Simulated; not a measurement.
FeSi2 (Linzhiite) under changes of volume

One of the cells (12.314 Å³/atom); the others are scaled copies at fixed shape and fractional positions:

```xyz
3
Lattice="2.6840 0.0000 0.0000 0.0000 2.6840 0.0000 0.0000 0.0000 5.1280" Properties=species:S:1:pos:R:3 pbc="T T T"
Fe    0.0000    0.0000    0.0000
Si    1.3420    1.3420    3.7434
Si    1.3420    1.3420    1.3846
```

```yaml
Program: an electronic-structure code
Functional: r2SCAN
Potentials_or_basis: all-electron LAPW, scalar-relativistic
Cutoff: 264 eV (chosen from the basis error)
Basis_error_allowed: 0.002 eV/atom
k_mesh: 10 × 10 × 5
Occupations: fermi-dirac, width 0.05 eV
Spin: collinear spin, ferromagnetic start
Starting_moments: "[3.0, 0.0, 0.0] μB"
```

```csv
volume (Å³/atom),energy over the lowest point (meV/atom),pressure (GPa),largest force (eV/Å)
11.575,?,?,?
11.821,10.23,8.0,0.354
12.068,1.65,3.3,0.241
12.314,0.00,-1.0,0.136
12.560,4.57,-4.8,0.039
12.806,14.74,-8.3,0.051
13.053,29.91,-11.3,0.135
```

Q: What does the run at 11.575 Å³/atom give?

A: Energy over the lowest point 26.56 meV/atom; pressure 13.3 GPa; largest force 0.477 eV/Å.

Worked out: A Birch-Murnaghan fit of order 3 (a polynomial in V^(-2/3)) to the other rows has its minimum at 12.25 Å³/atom with B0 = V·E''(V) = 207 GPa and B' = 4.4 at fixed shape and positions, which overstates the stiffness. It gives 26.54 meV/atom at 11.575 Å³/atom, against the run's 26.56, and -dE/dV = 13.3 GPa, against 13.3.

Energies are extrapolated to zero smearing.

Caveats: the starting moments weren't kept.

Timing: 7 timed runs behind this (r2SCAN single point; inputs of 3 atoms) took 23 to 25 s of wall time each (median 23 s), on 4 threads of Arm Neoverse V1. Launch command: `dft run input.yaml --threads 4 --pin off --max-ram 12288MiB --backend cpu --events-out ev --progress --plain --runs-dir out`. The hosts were shared, and the program was a development build.
